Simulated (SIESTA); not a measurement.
PbSe (Clausthalite):

```
CELL_PARAMETERS angstrom
0.00000 3.06065 3.06065
3.06065 0.00000 3.06065
3.06065 3.06065 0.00000
ATOMIC_POSITIONS crystal
Pb 0.00000 0.00000 0.00000
Se 0.50000 0.50000 0.50000
```

Base run:

| Item | Value |
| --- | --- |
| Program | SIESTA 5.4.2 |
| Functional | PBE |
| Potentials or basis | PseudoDojo 0.4 standard (PBE files) |
| Basis | DZ (energy shift 0.003 Ry; two zetas on semicore shells) |
| Grid cutoff | 500 Ry |
| Energy shift | 0.003 Ry |
| k mesh | 8 × 8 × 8 |
| Occupations | fermi-dirac, width 0.05 eV |
| Spin | no spin polarisation |

Its results: band gap on the k mesh 0.49 eV, direct; pressure 3.4 GPa.

Question: The run is repeated on the same cell with these changes: basis from DZ (energy shift 0.003 Ry; two zetas on semicore shells) to DZP (energy shift 0.003 Ry; two zetas on semicore shells). What comes out?

Answer: Band gap on the k mesh 0.36 eV, direct; pressure 3.8 GPa.

Caveats: spin-orbit coupling is left out, which as a rule narrows the gap of such compounds by several tenths of an eV; the basis of atomic orbitals isn't converged, which shifts pressures, moduli and gaps; the basis has no polarisation orbitals (some runs).

Time and hardware: of two timed runs behind this (PBE band structure; inputs of 2 atoms), the shorter took 27 s of wall time and the longer 64 s, on one thread of Arm Neoverse N1. Launch command: `siesta < PbSe.fdf > PbSe.out 2>&1`. The hosts were shared with other jobs, which can slow a run.
